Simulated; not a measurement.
# MgO2 (Pa-3): a series of runs, part 2 of 2

Earlier steps stand in the parts before.

## (4) Single point, PBEsol

The input, input.yaml:

```yaml
crystal:
  lattice:
    - [4.82861247, 0.0, 0.0]
    - [0.0, 4.82861247, 0.0]
    - [0.0, 0.0, 4.82861247]
  atoms:
    - { symbol: Mg, position: [0.0, 0.0, 0.0] }
    - { symbol: Mg, position: [0.5, 0.0, 0.5] }
    - { symbol: Mg, position: [0.5, 0.5, 0.0] }
    - { symbol: Mg, position: [0.0, 0.5, 0.5] }
    - { symbol: O, position: [0.58942444, 0.91057556, 0.08942444] }
    - { symbol: O, position: [0.91057556, 0.08942444, 0.58942444] }
    - { symbol: O, position: [0.08942444, 0.58942444, 0.91057556] }
    - { symbol: O, position: [0.41057556, 0.41057556, 0.41057556] }
    - { symbol: O, position: [0.58942444, 0.58942444, 0.58942444] }
    - { symbol: O, position: [0.91057556, 0.41057556, 0.08942444] }
    - { symbol: O, position: [0.08942444, 0.91057556, 0.41057556] }
    - { symbol: O, position: [0.41057556, 0.08942444, 0.91057556] }
kpoints:
  mp_grid: { grid: [6, 6, 6] }
scf:
  occupations: { method: fermi_dirac, width: 0.05 }
hamiltonian:
  xc: pbesol
  pseudopotentials: { kind: all_electron, lapw: { basis_error: 0.001 } }
output:
  forces: true
  stress: true
  eigenvalues: true
  populations: true
```

Potentials or basis: all-electron LAPW, scalar-relativistic.

Run with:

```
dft run input.yaml --threads 8 --pin off --max-ram 24576MiB --backend cpu --events-out ev --progress --plain --runs-dir out
```

Log:

```text
Warning: RAYON_NUM_THREADS=8 ignored (pool sized by the plan → 8); use --threads N
Mg: projections on atomic orbitals take those of the free atom 1s2 2s2 2p6 3s2, of charge +0.00 (hamiltonian.pseudopotentials.projection_atoms)
O: projections on atomic orbitals take those of the free atom 1s2 2s2 2p4, of charge +0.00 (hamiltonian.pseudopotentials.projection_atoms)
LAPW: plane waves up to 12.515 Å⁻¹, error target 1.0e-3 eV per atom; small_component_spin mean_spin; O in spheres of 0.748 Å, 8 of its electrons in bands, Dirac shells []; Mg in spheres of 0.806 Å, 10 of its electrons in bands, Dirac shells [] (how accurate: hamiltonian.pseudopotentials.lapw.basis_error, Limitations)
Engine: dft, x86_64-unknown-linux-gnu
Pseudopotentials: kind: all_electron
Pseudopotential: Mg, LAPW, valence charge 10, lapw/all_electron/scalar/gaussian/Mg, Koelling and Harmon's equation, gaussian nucleus
Pseudopotential: O, LAPW, valence charge 8, lapw/all_electron/scalar/gaussian/O, Koelling and Harmon's equation, gaussian nucleus
Functional definition: PBEsol
  exchange = pbesol_x
  correlation = pbesol_c
Crystal: 12 atoms, lattice volume = 112.582 Å³
Basis set: ecut = 596.729007091955 eV, 3743 PW (Γ), exchange–correlation at level 2
Bands: 64, of which v1, the nominal top of the filled ones, is band 52 counted from 1 (51 counted from 0)
Symmetry: 24 space group operations
Space group: Pa-3 (ITA 205), of the structure as read, at distance tolerance 4.8e-5 Å
k-points: 24 of 216
Non-local potential: Mg, projectors of the file, none
Non-local potential: O, projectors of the file, none
Initial density: superposition of atomic densities (chi_scale 0.1, normalization cell, long waves kept (reshape's long-wave potential 0.00 eV rms))
[... 43 lines left out ...]
  atom  12  O      0.20278627    -0.20278627     0.20278627
  max |Σ_I F_I| component: 0.00e0 eV/Å
--- Stress (GPa, compression-positive) ---
        0.484847       0.000000       0.000000
        0.000000       0.484847       0.000000
        0.000000       0.000000       0.484847
  P = ⅓ Tr σ = 0.4848 GPa (4.848 kbar)
--- Band table (eV; the first three rows and the last of 24) ---
  k-point 0: bands = ["-496.9055", "-496.9055", "-496.9055", "-496.9055", "-496.9054", "-496.9054", "-496.9054", "-496.9054", "-65.4863", "-65.4845", "-65.4845", "-65.4845", "-32.4606", "-32.4606", "-32.4606", "-32.4511", "-32.4473", "-32.4473", "-32.4473", "-32.4458", "-32.4458", "-32.4388", "-32.4388", "-32.4388", "-14.2965", "-13.4781", "-13.4781", "-13.4781", "-7.8480", "-7.8480", "-7.8480", "-7.4123", "0.8367", "1.2243", "1.2243", "1.2243", "1.6034", "1.6034", "1.6034", "2.5283", "2.5283", "3.5507", "3.5507", "3.5507", "4.8277", "4.8277", "4.8277", "6.3017", "6.3017", "6.3017", "6.8053", "6.8053", "11.3108", "11.3328", "11.3328", "11.3328", "13.2184", "17.5819", "17.5819", "17.5819", "18.4445", "18.4445", "18.4445", "19.2153"]
  k-point 1: bands = ["-496.9055", "-496.9055", "-496.9055", "-496.9055", "-496.9054", "-496.9054", "-496.9054", "-496.9054", "-65.4862", "-65.4846", "-65.4845", "-65.4845", "-32.4598", "-32.4598", "-32.4593", "-32.4510", "-32.4482", "-32.4475", "-32.4468", "-32.4466", "-32.4456", "-32.4404", "-32.4394", "-32.4394", "-14.2426", "-13.5334", "-13.4717", "-13.4716", "-7.8478", "-7.8462", "-7.8288", "-7.4525", "0.6985", "0.8528", "1.0811", "1.1619", "1.7542", "1.7624", "2.0624", "2.3858", "2.6101", "3.3563", "3.3994", "3.5535", "4.9827", "5.0594", "5.0915", "6.2775", "6.2937", "6.3814", "6.7131", "6.7976", "11.0737", "11.2172", "11.2889", "11.2894", "13.6569", "17.3638", "17.5417", "17.6119", "18.2398", "18.2708", "18.4849", "19.1810"]
  k-point 2: bands = ["-496.9055", "-496.9055", "-496.9055", "-496.9055", "-496.9054", "-496.9054", "-496.9054", "-496.9054", "-65.4858", "-65.4849", "-65.4845", "-65.4845", "-32.4573", "-32.4573", "-32.4557", "-32.4516", "-32.4506", "-32.4480", "-32.4479", "-32.4452", "-32.4447", "-32.4447", "-32.4410", "-32.4410", "-14.0944", "-13.6845", "-13.4588", "-13.4587", "-7.8461", "-7.8433", "-7.7696", "-7.5537", "0.4811", "0.5129", "0.9353", "1.0308", "1.9531", "2.0752", "2.1663", "2.5839", "2.7606", "3.0645", "3.0997", "3.4902", "5.3929", "5.5211", "5.5616", "6.1975", "6.2209", "6.4129", "6.5436", "6.7640", "10.7663", "10.9577", "11.2099", "11.2318", "14.5392", "16.5309", "17.3965", "17.4961", "18.1521", "18.5430", "18.7644", "19.0737"]
  k-point 23: bands = ["-496.9055", "-496.9055", "-496.9055", "-496.9055", "-496.9054", "-496.9054", "-496.9054", "-496.9054", "-65.4849", "-65.4849", "-65.4849", "-65.4849", "-32.4643", "-32.4643", "-32.4643", "-32.4643", "-32.4420", "-32.4420", "-32.4420", "-32.4420", "-32.4412", "-32.4412", "-32.4412", "-32.4412", "-13.6165", "-13.6165", "-13.6165", "-13.6165", "-7.8987", "-7.8987", "-7.8987", "-7.8987", "1.2220", "1.2220", "1.2220", "1.2220", "1.3561", "1.3561", "1.3561", "1.3561", "3.4808", "3.4808", "3.4808", "3.4808", "6.0588", "6.0588", "6.0588", "6.0588", "6.2379", "6.2379", "6.2379", "6.2379", "11.2591", "11.2591", "11.2591", "11.2591", "16.1293", "16.1293", "16.1293", "16.1293", "18.0866", "18.0866", "18.0866", "18.0866"]
--- Löwdin populations: 12 sites ---
  site symbol       q [e]
     0     Mg     10.4251
     1     Mg     10.4251
     2     Mg     10.4251
     3     Mg     10.4251
     4      O      8.7126
     5      O      8.7126
     6      O      8.7126
     7      O      8.7126
     8      O      8.7126
     9      O      8.7126
    10      O      8.7126
    11      O      8.7126
  spilling = 0.005344 (of n_electrons = 112.000000)
```

Wall time 14 s (8 threads of Intel Xeon Platinum 8488C (Sapphire Rapids), shared host); peak memory 1.4 GiB.

Results:

* Free energy: -38093.5220 eV
* Pressure: 0.5 GPa
* Largest force: 0.351 eV/Å
* Band gap on the k mesh: 3.88 eV, indirect (least direct gap 4.00 eV)
* Loewdin charges: Mg +1.57; O -0.71 e

Forces on the atoms (eV/Å):
```
Mg   0.000  0.000  0.000
Mg   0.000  0.000  0.000
Mg   0.000  0.000  0.000
Mg   0.000  0.000  0.000
O   -0.203  0.203 -0.203
O    0.203 -0.203 -0.203
O   -0.203 -0.203  0.203
O    0.203  0.203  0.203
O   -0.203 -0.203 -0.203
O    0.203  0.203 -0.203
O   -0.203  0.203  0.203
O    0.203 -0.203  0.203
```

## (5) The runs side by side

| level | cell | cutoff (eV) | gap on the mesh (eV) | pressure (GPa) | largest force (eV/Å) |
| --- | --- | --- | --- | --- | --- |
| PBE | as given | 597 | 3.98 | 5.6 | 0.08 |
| PBE | atoms moved at random, drawn with an rms of 0.05 Å | 610 | 3.65 | 5.9 | 1.09 |
| PBEsol | as given | 597 | 3.88 | 0.5 | 0.35 |

Alike in all rows: task single point; potentials or basis all-electron LAPW, scalar-relativistic; no spin polarisation; k mesh 6 × 6 × 6; smearing fermi-dirac 0.05 eV; basis error allowed 0.001 eV/atom.

Compare energies only between runs with the same functional and basis.
